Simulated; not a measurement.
**CaBr2 with Cs replacing Ca — gradients around a point defect**

Defect: Cs replacing Ca, cell charge -1, 24 atoms; a supercell of CaBr2 (space group Pnnm) built from a Materials Project structure (computed, not necessarily an observed phase), with all atoms left at the host's positions.

Space group C2/m (No. 12); a = 19.1807, b = 8.7315, c = 13.3099 Å, β = 133.94°.

```
site  Wyckoff  site symmetry       x       y       z
  Cs       2a            2/m  0.0000  0.0000  0.0000
 Ca2       2b            2/m  0.0000  0.5000  0.0000
 Ca3       2d            2/m  0.5000  0.0000  0.5000
 Ca4       2c            2/m  0.0000  0.0000  0.5000
 Ca5       4e             -1  0.2500  0.7500  0.0000
 Ca7       4f             -1  0.7500  0.7500  0.5000
 Br9       4i              m  0.1637  0.0000  0.0260
Br10       4i              m  0.1637  0.5000  0.0260
Br11       4i              m  0.6637  0.0000  0.5260
Br12       4i              m  0.1637  0.0000  0.5260
Br17       8j              1  0.0863  0.7500  0.6985
Br19       8j              1  0.5863  0.7500  0.1985
```

One atom of each set is listed; the run and its k-mesh use a cell of 24 atoms with edges of 10.54, 10.54, 10.54 Å.

All values are calculated (DFT, PBE, plane waves and PAW, scalar-relativistic, 420 eV cutoff, Γ-centred 3×3×3 k-points, Fermi–Dirac smearing 0.01 eV, cell charge -1), not measured.

V_zz is the principal component of the electric field gradient with the largest magnitude, η = (V_xx − V_yy)/V_zz and C_Q = eQV_zz/h.

Moments used: Q(133Cs) = -3.430 mb; Q(79Br) = 308.7 mb; Q(43Ca) = -40.80 mb.

The last gradient column comes from a run on the pure host: its own cell of 6 atoms at the same lattice, PBE, 5×5×8 k-points, atoms as given. Small differences can come from the two k-meshes.

Q: List the sites by distance from the defect with their parameters.

A: The run is not spin-polarised.

```json
{"site": "Cs", "atoms alike": "1", "distance (Å)": "0.00", "V_zz (10²¹ V/m²)": "-2.88", "η": "0.35", "C_Q (MHz)": "0.239", "V_zz (η) in the pure host": "Ca -0.61 (0.24)"}
{"site": "Br19", "atoms alike": "4", "distance (Å)": "2.90", "V_zz (10²¹ V/m²)": "13.18", "η": "0.26", "C_Q (MHz)": "98.4", "V_zz (η) in the pure host": "-12.16 (0.51)"}
{"site": "Br9", "atoms alike": "2", "distance (Å)": "2.91", "V_zz (10²¹ V/m²)": "7.96", "η": "0.89", "C_Q (MHz)": "59.4", "V_zz (η) in the pure host": "-12.16 (0.51)"}
{"site": "Ca2", "atoms alike": "1", "distance (Å)": "4.37", "V_zz (10²¹ V/m²)": "0.84", "η": "0.76", "C_Q (MHz)": "-0.831", "V_zz (η) in the pure host": "-0.61 (0.24)"}
{"site": "Br11", "atoms alike": "2", "distance (Å)": "4.99", "V_zz (10²¹ V/m²)": "-13.30", "η": "0.51", "C_Q (MHz)": "-99.3", "V_zz (η) in the pure host": "-12.16 (0.51)"}
{"site": "Br10", "atoms alike": "2", "distance (Å)": "5.25", "V_zz (10²¹ V/m²)": "-11.01", "η": "0.39", "C_Q (MHz)": "-82.2", "V_zz (η) in the pure host": "-12.16 (0.51)"}
{"site": "Ca5", "atoms alike": "2", "distance (Å)": "5.27", "V_zz (10²¹ V/m²)": "-1.39", "η": "0.36", "C_Q (MHz)": "1.37", "V_zz (η) in the pure host": "-0.61 (0.24)"}
{"site": "Ca7", "atoms alike": "2", "distance (Å)": "5.27", "V_zz (10²¹ V/m²)": "0.90", "η": "0.92", "C_Q (MHz)": "-0.891", "V_zz (η) in the pure host": "-0.61 (0.24)"}
{"site": "Br12", "atoms alike": "2", "distance (Å)": "5.33", "V_zz (10²¹ V/m²)": "-12.84", "η": "0.52", "C_Q (MHz)": "-95.8", "V_zz (η) in the pure host": "-12.16 (0.51)"}
{"site": "Br17", "atoms alike": "4", "distance (Å)": "5.73", "V_zz (10²¹ V/m²)": "-12.39", "η": "0.44", "C_Q (MHz)": "-92.5", "V_zz (η) in the pure host": "-12.16 (0.51)"}
{"site": "Ca4", "atoms alike": "1", "distance (Å)": "6.65", "V_zz (10²¹ V/m²)": "-0.57", "η": "0.61", "C_Q (MHz)": "0.559", "V_zz (η) in the pure host": "-0.61 (0.24)"}
{"site": "Ca3", "atoms alike": "1", "distance (Å)": "6.91", "V_zz (10²¹ V/m²)": "-0.56", "η": "0.58", "C_Q (MHz)": "0.552", "V_zz (η) in the pure host": "-0.61 (0.24)"}
```

Against the pure host, among the host's own atoms, the gradient tensor moves most on Br19 at 2.90 Å, by 12.09 along its most changed direction (V_zz from -12.16 to 13.18, now along another axis); on Ca3, the farthest listed (6.91 Å), it moves by 0.13. On Br19, Br9, Ca2 and Ca7 the largest value lies along another axis than in the host, so the two V_zz can't be compared directly.

The impurity has 6 Br at 2.90–2.91 Å.

The defect repeats with the cell of 24 atoms, so it feels its images. Ca2, Br10, Ca5, Ca7, Br17, Ca4 and Ca3 lie about as near to a second image as to the first, so V_zz and η there (zeros too) aren't those beside a lone defect. A uniform background compensates the cell's charge. Without spin–orbit coupling (the program notes it for Cs) the gradients can shift by some per cent, and by up to a factor of two, as the program warns. The neighbours have not yet relaxed around the defect (largest force 2.2 eV/Å), and relaxing can change the values around it severalfold. Where η is near 1 the sign of V_zz means little.

The run took 1.8 min of wall time (1.8 min of CPU time) and 1.4 GiB at its peak, on 1 thread of Arm Neoverse V1 (aarch64; 8 cores open to the job, memory cap 3.0 GiB, no GPU), a shared host with a load of 2.3 a core.
